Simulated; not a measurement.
# TiSi (Cmmm): a series of runs

The runs below take TiSi through elastic constants, density of states, with PBEsol.

All numbers are computed with an electronic-structure code; they aren't measurements. Logs are shortened: lines on timing, memory, paths and dates and some standing lists are left out, and cuts for length are marked.

### 1 Starting point

Symmetry: Cmmm, No. 65, orthorhombic system. Conventional cell: a = 3.632 Å, b = 4.235 Å, c = 3.804 Å, α = 90.00°, β = 90.00°, γ = 90.00°. Around Ti (site symmetry mmm) lie 8 Si at 2.63 to 2.85 Å and 4 Ti at 2.79 Å. Around Si (site symmetry mmm) lie 8 Ti at 2.63 to 2.85 Å and 4 Si at 2.79 Å.

The cell comes from a database or a generator and needn't be the stable form of this composition.

### 2 Elastic constants, PBEsol

The input, input.yaml:

```yaml
crystal:
  lattice:
    - [1.816178, -2.117624, 0.0]
    - [1.816178, 2.117624, 0.0]
    - [0.0, 0.0, 3.803934]
  atoms:
    - { symbol: Ti, position: [0.5, 0.5, 0.0] }
    - { symbol: Si, position: [0.0, 0.0, 0.5] }
hamiltonian:
  xc: pbesol
  pseudopotentials: { kind: paw }
kpoints:
  mp_grid: { grid: [8, 8, 6] }
scf:
  occupations: { method: fermi_dirac, width: 0.05 }
output:
  forces: true
  stress: true
elastic:
  mode: relaxed_ion
  stencil: two_point
```

Potentials or basis: built-in PAW.

The run is started by

```
> dft run input.yaml --threads 2 --pin off --max-ram 5632MiB --backend cpu --events-out ev --progress --plain --runs-dir out
```

The program printed:

```text
Warning: RAYON_NUM_THREADS=2 ignored (pool sized by the plan → 2); use --threads N
Engine: dft, x86_64-unknown-linux-gnu
Pseudopotentials: kind: paw
Pseudopotential: Ti, paw, valence charge 12, recommended cutoff 420 eV (normal), Ti.paw
Pseudopotential: Si, paw, valence charge 4, recommended cutoff 420 eV (normal), Si.paw
Functional definition: PBEsol
  exchange = pbesol_x
  correlation = pbesol_c
Crystal: 2 atoms, lattice volume = 29.260 Å³
Basis set: ecut = 420 eV, 573 PW (Γ), exchange–correlation on 40×40×54 points (8 copies of the dense FFT grid, shifted against one another)
Bands: 12, of which v1, the nominal top of the filled ones, is band 8 counted from 1 (7 counted from 0)
Symmetry: 8 space group operations
Space group: Cmmm (ITA 65), of the structure as read, at distance tolerance 3.1e-5 Å
k-points: 84 of 384
Non-local potential: Ti, projectors of the file, l = 0: 3, l = 1: 2, l = 2: 3, l = 3: 1
Non-local potential: Si, projectors of the file, l = 0: 2, l = 1: 2, l = 2: 2
PAW form: soft (Blöchl's): semilocal exchange-correlation on the pseudo side does not see the compensation charge
PAW frozen core: Ti, regenerated for the run's functional, and the local potential with it (the file was generated under x = pbe(κ = 0.804, μ = 0.2195149727645171), c = pbe(β = 0.06672455060314922))
PAW frozen core: Si, regenerated for the run's functional, and the local potential with it (the file was generated under x = pbe(κ = 0.804, μ = 0.2195149727645171), c = pbe(β = 0.06672455060314922))
PAW one-centre angular grid: Ti, 590 points (default); XC on 64 Gauss nodes
PAW one-centre angular grid: Si, 110 points (default); XC on 64 Gauss nodes
Initial density: superposition of atomic densities (neutral atoms: chi_scale 0, normalization atom), corrected by the library's trained network
Initial wavefunctions: pseudopotential atomic-orbital guess
Functional: x = pbesol(κ = 0.804, μ = 0.12345679012345678), c = pbesol(β = 0.046)
SCF iter   1: F=—  HF=-3096.621936 eV  |F-HF|=—  |Δ(HF+E_count)|=         —  Δρ=7.17e-3  dr2=1.14e-2  ethr=1.77e-3  ⟨swp⟩=5.0  Hψ=5450  notcnv=0
preconditioner: auto → none  [metal: Δε(μ)=0.010 eV  Ē_g=6.219 eV  σ=0.050 eV  W_gap=0.05  n_scr=6 (ndim 8)  ℏωp=19.4 eV  f_vac=0.000  D(μ)=1.33/eV (n_scr^D=14)  sad-step TF]
SCF iter   2: F=—  HF=-3096.619211 eV  |F-HF|=—  |Δ(HF+E_count)|=   2.72e-3  Δρ=3.46e-3  dr2=2.80e-3  ethr=7.12e-5  ⟨swp⟩=2.0  Hψ=1987  notcnv=0
SCF iter   3: F=—  HF=-3096.618565 eV  |F-HF|=—  |Δ(HF+E_count)|=   6.47e-4  Δρ=2.41e-4  dr2=1.33e-5  ethr=1.75e-5  ⟨swp⟩=2.9  Hψ=1922  notcnv=0
SCF iter   4: F=—  HF=-3096.618512 eV  |F-HF|=—  |Δ(HF+E_count)|=   5.31e-5  Δρ=8.77e-5  dr2=4.40e-6  ethr=8.28e-8  ⟨swp⟩=2.0  Hψ=1399  notcnv=0
SCF iter   5: F=—  HF=-3096.618508 eV  |F-HF|=—  |Δ(HF+E_count)|=   3.97e-6  Δρ=1.60e-5  dr2=2.93e-8  ethr=2.75e-8  ⟨swp⟩=2.0  Hψ=1309  notcnv=0
SCF iter   6: F=—  HF=-3096.618508 eV  |F-HF|=—  |Δ(HF+E_count)|=   5.12e-7  Δρ=4.10e-6  dr2=5.75e-9  ethr=1.83e-10  ⟨swp⟩=2.0  Hψ=1683  notcnv=0
SCF iter   7: F=—  HF=-3096.618508 eV  |F-HF|=—  |Δ(HF+E_count)|=   1.23e-9  Δρ=2.98e-7  dr2=1.40e-11  ethr=3.59e-11  ⟨swp⟩=2.9  Hψ=1653  notcnv=0
SCF iter   8: F=—  HF=-3096.618508 eV  |F-HF|=—  |Δ(HF+E_count)|=  4.55e-12  Δρ=4.08e-8  dr2=2.61e-13  ethr=8.73e-14 (applied; sched 1.00e-12)  ⟨swp⟩=2.0  Hψ=1664  notcnv=0
SCF iter   9: F=-3096.618508 eV  HF=-3096.618508 eV  |F-HF|=1.36e-12  |Δ(HF+E_count)|=  9.09e-13  Δρ=3.67e-9  dr2=2.86e-15  ethr=1.00e-12  ⟨swp⟩=3.8  Hψ=2843  notcnv=0
SCF 1 converged in 9 iterations: F = -3096.618508 eV  dr2 = 2.86e-15
Crystal: 2 atoms, lattice volume = 29.201 Å³
Initial density: handed on by an earlier stage of this run
Initial wavefunctions: those handed on with the density
iter 1 solved again at ethr=7.09e-8 eV; its pass at ethr=3.10e-3 eV (dr2=1.13e-5 eV) is discarded
SCF iter   1: F=—  HF=-3096.619715 eV  |F-HF|=—  |Δ(HF+E_count)|=         —  Δρ=1.66e-4  dr2=1.20e-5  ethr=7.09e-8  ⟨swp⟩=2.0  Hψ=6477  notcnv=0
preconditioner: auto → none  [metal: Δε(μ)=0.009 eV  Ē_g=6.187 eV  σ=0.050 eV  W_gap=0.05  n_scr=6 (ndim 8)  ℏωp=19.4 eV  f_vac=0.000  D(μ)=1.39/eV (n_scr^D=14)]
SCF iter   2: F=—  HF=-3096.619662 eV  |F-HF|=—  |Δ(HF+E_count)|=   5.36e-5  Δρ=5.76e-5  dr2=3.59e-7  ethr=7.09e-8  ⟨swp⟩=2.0  Hψ=1321  notcnv=0
SCF iter   3: F=—  HF=-3096.619660 eV  |F-HF|=—  |Δ(HF+E_count)|=   2.14e-6  Δρ=2.33e-5  dr2=5.00e-8  ethr=2.24e-9  ⟨swp⟩=1.9  Hψ=1351  notcnv=0
SCF iter   4: F=—  HF=-3096.619660 eV  |F-HF|=—  |Δ(HF+E_count)|=   2.59e-8  Δρ=2.24e-6  dr2=6.54e-10  ethr=3.13e-10  ⟨swp⟩=2.2  Hψ=1344  notcnv=0
SCF iter   5: F=—  HF=-3096.619660 eV  |F-HF|=—  |Δ(HF+E_count)|=  2.76e-10  Δρ=2.69e-7  dr2=9.65e-12  ethr=4.09e-12  ⟨swp⟩=2.9  Hψ=1721  notcnv=0
SCF iter   6: F=—  HF=-3096.619660 eV  |F-HF|=—  |Δ(HF+E_count)|=  9.09e-13  Δρ=3.94e-8  dr2=2.66e-13  ethr=6.03e-14 (applied; sched 1.00e-12)  ⟨swp⟩=2.0  Hψ=1686  notcnv=0
SCF iter   7: F=-3096.619660 eV  HF=-3096.619660 eV  |F-HF|=4.55e-13  |Δ(HF+E_count)|=    0.00e0  Δρ=3.99e-9  dr2=1.70e-15  ethr=1.00e-12  ⟨swp⟩=3.8  Hψ=2823  notcnv=0
SCF 2 converged in 7 iterations: F = -3096.619660 eV  dr2 = 1.70e-15
Crystal: 2 atoms, lattice volume = 29.318 Å³
Basis set: ecut = 420 eV, 577 PW (Γ), exchange–correlation on 40×40×54 points (8 copies of the dense FFT grid, shifted against one another)
iter 1 solved again at ethr=3.24e-10 eV; its pass at ethr=3.10e-3 eV (dr2=5.18e-8 eV) is discarded
SCF iter   1: F=—  HF=-3096.617261 eV  |F-HF|=—  |Δ(HF+E_count)|=         —  Δρ=9.17e-5  dr2=5.19e-8  ethr=3.24e-10  ⟨swp⟩=1.9  Hψ=6212  notcnv=0
preconditioner: auto → none  [metal: Δε(μ)=0.010 eV  Ē_g=6.166 eV  σ=0.050 eV  W_gap=0.05  n_scr=6 (ndim 8)  ℏωp=19.4 eV  f_vac=0.000  D(μ)=1.37/eV (n_scr^D=14)]
[... 62 lines left out ...]
SCF iter   5: F=—  HF=-3096.618512 eV  |F-HF|=—  |Δ(HF+E_count)|=  1.00e-11  Δρ=4.11e-8  dr2=3.60e-13  ethr=5.31e-14 (applied; sched 1.00e-12)  ⟨swp⟩=2.0  Hψ=1615  notcnv=0
[... 26 lines left out ...]
SCF iter   2: F=—  HF=-3096.618491 eV  |F-HF|=—  |Δ(HF+E_count)|=   5.38e-5  Δρ=7.17e-5  dr2=7.29e-7  ethr=4.47e-8  ⟨swp⟩=2.3  Hψ=2406  notcnv=0
SCF iter   3: F=—  HF=-3096.618487 eV  |F-HF|=—  |Δ(HF+E_count)|=   3.53e-6  Δρ=1.96e-5  dr2=3.58e-8  ethr=4.56e-9  ⟨swp⟩=1.0  Hψ=1635  notcnv=0
SCF iter   4: F=—  HF=-3096.618487 eV  |F-HF|=—  |Δ(HF+E_count)|=   1.82e-9  Δρ=1.53e-6  dr2=2.58e-10  ethr=2.24e-10  ⟨swp⟩=1.1  Hψ=1646  notcnv=0
SCF iter   5: F=—  HF=-3096.618487 eV  |F-HF|=—  |Δ(HF+E_count)|=  1.10e-10  Δρ=2.80e-7  dr2=4.16e-11  ethr=1.61e-12  ⟨swp⟩=2.0  Hψ=2170  notcnv=0
SCF iter   6: F=—  HF=-3096.618487 eV  |F-HF|=—  |Δ(HF+E_count)|=  1.36e-11  Δρ=4.69e-8  dr2=2.42e-13  ethr=2.60e-13 (applied; sched 1.00e-12)  ⟨swp⟩=2.1  Hψ=2157  notcnv=0
SCF iter   7: F=-3096.618487 eV  HF=-3096.618487 eV  |F-HF|=4.55e-13  |Δ(HF+E_count)|=  4.55e-13  Δρ=6.40e-9  dr2=5.58e-15  ethr=1.00e-12  ⟨swp⟩=3.8  Hψ=4572  notcnv=0
SCF 12 converged in 7 iterations: F = -3096.618487 eV  dr2 = 5.58e-15
iter 1 solved again at ethr=9.99e-11 eV; its pass at ethr=3.10e-3 eV (dr2=1.60e-8 eV) is discarded
SCF iter   1: F=—  HF=-3096.618541 eV  |F-HF|=—  |Δ(HF+E_count)|=         —  Δρ=2.92e-5  dr2=1.62e-8  ethr=9.99e-11  ⟨swp⟩=1.6  Hψ=9920  notcnv=0
SCF iter   2: F=—  HF=-3096.618487 eV  |F-HF|=—  |Δ(HF+E_count)|=   5.35e-5  Δρ=1.44e-5  dr2=1.69e-9  ethr=9.99e-11  ⟨swp⟩=2.0  Hψ=2198  notcnv=0
SCF iter   3: F=—  HF=-3096.618487 eV  |F-HF|=—  |Δ(HF+E_count)|=   9.40e-9  Δρ=5.90e-6  dr2=2.61e-10  ethr=1.06e-11  ⟨swp⟩=1.0  Hψ=1632  notcnv=0
SCF iter   4: F=—  HF=-3096.618487 eV  |F-HF|=—  |Δ(HF+E_count)|=   1.89e-9  Δρ=8.42e-8  dr2=1.79e-12  ethr=1.63e-12  ⟨swp⟩=1.0  Hψ=1632  notcnv=0
SCF iter   5: F=—  HF=-3096.618487 eV  |F-HF|=—  |Δ(HF+E_count)|=    0.00e0  Δρ=2.62e-8  dr2=2.45e-13  ethr=1.00e-12  ⟨swp⟩=4.0  Hψ=4935  notcnv=0
SCF iter   6: F=-3096.618487 eV  HF=-3096.618487 eV  |F-HF|=9.09e-13  |Δ(HF+E_count)|=  4.55e-13  Δρ=4.28e-9  dr2=2.67e-15  ethr=1.00e-12  ⟨swp⟩=4.0  Hψ=4687  notcnv=0
SCF 13 converged in 6 iterations: F = -3096.618487 eV  dr2 = 2.67e-15
SCF converged after 9 iterations
Free energy (F): -3096.618508 eV
Harris-Foulkes:  -3096.618508 eV  (|F-HF|=1.36e-12)
Internal energy: -3096.607262 eV  (E = F + TS)
E sigma→0 (E₀):  -3096.612885 eV
Entropy (-TS):   -0.011247 eV (-5.623 meV/atom)
Fermi energy:    13.267064 eV
--- Per-component energies (eV) ---
  E_band       = -128.898457
  E_kinetic    = 316.389473
  E_local      = -959.379920  (includes V_loc(G=0)·N_el)
  E_nonlocal   = 35.163250
  E_hartree    = 411.832977
  E_xc         = -153.502826
  E_vxc        = -171.148793  (∫ρ·V_xc dr)
  E_paw        = -1521.743840  (= ΣΔE_a)
  E_vpaw       = -173.588558  (= ΣTr[D̂ρ^β])
  E_aug_tail   = 0.000137  (compensation charges beyond the density's cutoff)
  E_ewald      = -1225.537457
  E_core_change = 0.170945  (= ΣΔE_core)
  E_smearing   = -0.011247  (= −TS)
  E_closure    = -0.000000  (closes the sum)
  Σ components = -3096.618508   (vs F -3096.618508, Δ=0.00e0)
--- Forces (eV/Å), atoms counted from 1 ---
  atom   1  Ti     0.00000000     0.00000000     0.00000000
  atom   2  Si     0.00000000     0.00000000     0.00000000
  max |Σ_I F_I| component: 1.97e-31 eV/Å
--- Stress (GPa, compression-positive) ---
       -3.360435       0.000000       0.000000
        0.000000      -5.533339       0.000000
        0.000000       0.000000      -3.558349
  P = ⅓ Tr σ = -4.1507 GPa (-41.507 kbar)
--- Band table (eV; the first three rows and the last of 84) ---
  k-point 0: bands = ["-43.1848", "-19.7054", "-19.2810", "-19.1869", "1.5636", "10.8459", "11.6144", "12.1368", "14.9305", "15.5847", "16.1577", "18.4442"]
  k-point 1: bands = ["-43.1843", "-19.7164", "-19.2805", "-19.1865", "1.8231", "9.3618", "12.2069", "12.6639", "14.5844", "15.3900", "16.1769", "19.1640"]
  k-point 2: bands = ["-43.1834", "-19.7382", "-19.2796", "-19.1857", "2.4738", "7.6228", "12.3558", "13.5124", "14.0802", "15.0711", "16.2160", "20.5749"]
  k-point 83: bands = ["-43.0466", "-19.7452", "-19.6581", "-19.5978", "8.4284", "9.4441", "9.9081", "10.1625", "15.3959", "15.8392", "15.9143", "17.3401"]
--- Elastic constants: 6 strain directions × 2 members + reference (group order 8) ---
  dense FFT box of the reference and of every strained cell: 20×20×27
  strains applied: 11, 22, 33, 23, 13, 12; error gains: componentwise 1.00 (the most a stress slope's error grows in a printed constant), spectral 1.00 (1 for all six strains in a standard setting)
  C = ∂σ_k/∂η_j (tension-positive GPa; Voigt order 11 22 33 23 13 12):
       204.256     91.233    119.822      0.000      0.000      0.000
        89.151    121.731     88.406      0.000      0.000      0.000
       119.638     90.362    235.980      0.000      0.000      0.000
         0.000      0.000      0.000     -7.588      0.000      0.000
         0.000      0.000      0.000      0.000    147.318      0.000
         0.000      0.000      0.000      0.000      0.000     60.498
  reference stress σ⁰ (GPa):      3.360      5.533      3.558     -0.000     -0.000     -0.000
  C* (energy form; C + prestress term) asymmetry max|C*_kj − C*_jk| = 9.055e-2 GPa — a small one proves nothing (zero by symmetry where the batch's group is 432, −43m or m−3m); a large one is finite-difference/SCF noise where every solve meets its electron count
  moduli (Voigt/Reuss/Hill, GPa): K = 128.95/112.55/120.75   G = 57.56/-87.16/-14.80   E = -46.30   ν = 0.564
  mechanically stable: NO (min eigenvalue of sym C = -7.59 GPa)
  strain η (Voigt 11):  stress-route row diagonal C_11 = 204.26 GPa, energy-path curvature d²(F+E_count+ΔE)/dδ²/Ω₀ = 204.34 GPa
         δ    σ_11 (GPa)             F (eV)   n_scf  n_hpsi   n_pw
    -2.000e-3       2.9494       -3096.6196597       7   17909    582   relax 0 steps, max|allowed force component| 0.00e0 eV/Å
     2.000e-3       3.7664       -3096.6172062       6   15448    582   relax 0 steps, max|allowed force component| 6.41e-30 eV/Å
  strain η (Voigt 22):  stress-route row diagonal C_22 = 121.73 GPa, energy-path curvature d²(F+E_count+ΔE)/dδ²/Ω₀ = 121.67 GPa
         δ    σ_22 (GPa)             F (eV)   n_scf  n_hpsi   n_pw
    -2.000e-3       5.2900       -3096.6204844       7   17841    582   relax 0 steps, max|allowed force component| 1.26e-29 eV/Å
     2.000e-3       5.7770       -3096.6164434       6   15649    582   relax 0 steps, max|allowed force component| 3.73e-29 eV/Å
  strain η (Voigt 33):  stress-route row diagonal C_33 = 235.98 GPa, energy-path curvature d²(F+E_count+ΔE)/dδ²/Ω₀ = 235.89 GPa
         δ    σ_33 (GPa)             F (eV)   n_scf  n_hpsi   n_pw
    -2.000e-3       3.0844       -3096.6197209       7   17677    582   relax 0 steps, max|allowed force component| 1.24e-29 eV/Å
     2.000e-3       4.0283       -3096.6171223       6   15527    582   relax 0 steps, max|allowed force component| 3.81e-29 eV/Å
  strain η (Voigt 23):  stress-route row diagonal C_44 = -7.59 GPa, energy-path curvature d²(F+E_count+ΔE)/dδ²/Ω₀ = -9.85 GPa
         δ    σ_23 (GPa)             F (eV)   n_scf  n_hpsi   n_pw
    -2.000e-3       0.0152       -3096.6185117       7   22461    582   relax 0 steps, max|allowed force component| 7.38e-29 eV/Å
     2.000e-3      -0.0152       -3096.6185117       6   20442    582   relax 0 steps, max|allowed force component| 7.38e-29 eV/Å
  strain η (Voigt 13):  stress-route row diagonal C_55 = 147.32 GPa, energy-path curvature d²(F+E_count+ΔE)/dδ²/Ω₀ = 145.62 GPa
         δ    σ_13 (GPa)             F (eV)   n_scf  n_hpsi   n_pw
    -2.000e-3      -0.2946       -3096.6184547       7   22881    582   relax 0 steps, max|allowed force component| 6.31e-30 eV/Å
     2.000e-3       0.2946       -3096.6184547       6   21144    582   relax 0 steps, max|allowed force component| 6.31e-30 eV/Å
  strain η (Voigt 12):  stress-route row diagonal C_66 = 60.50 GPa, energy-path curvature d²(F+E_count+ΔE)/dδ²/Ω₀ = 58.27 GPa
         δ    σ_12 (GPa)             F (eV)   n_scf  n_hpsi   n_pw
    -2.000e-3      -0.1210       -3096.6184872       7   26942    582   relax 0 steps, max|allowed force component| 7.48e-29 eV/Å
     2.000e-3       0.1210       -3096.6184872       6   26922    582   relax 0 steps, max|allowed force component| 7.47e-29 eV/Å
```

It took 30 s on 2 threads of AMD EPYC 7R43 (Zen 3), shared host; peak memory 0.39 GiB.

What came out:

```yaml
Free_energy: -3096.6185 eV
Pressure: -4.2 GPa
Band_gap_on_the_k_mesh: none (metal or under the smearing width)
Voigt_bulk_modulus: 129 GPa
```

Elastic tensor in Voigt notation (GPa, in the Cartesian axes of the cell as first typed):
```
204  91 120   0   0   0
 89 122  88   0   0   0
120  90 236   0   0   0
  0   0   0  -8   0   0
  0   0   0   0 147   0
  0   0   0   0   0  60
```

Caveat: the cell is more than 3 GPa from zero pressure, which shifts response properties; the elastic tensor has a negative eigenvalue, so either the cell is unstable as it stands or the mesh is too thin; the PAW data sets come from PBE, with cores solved anew for the run's functional, which leaves a small shift of forces and pressure.

(Continued in part 2 of 2.)
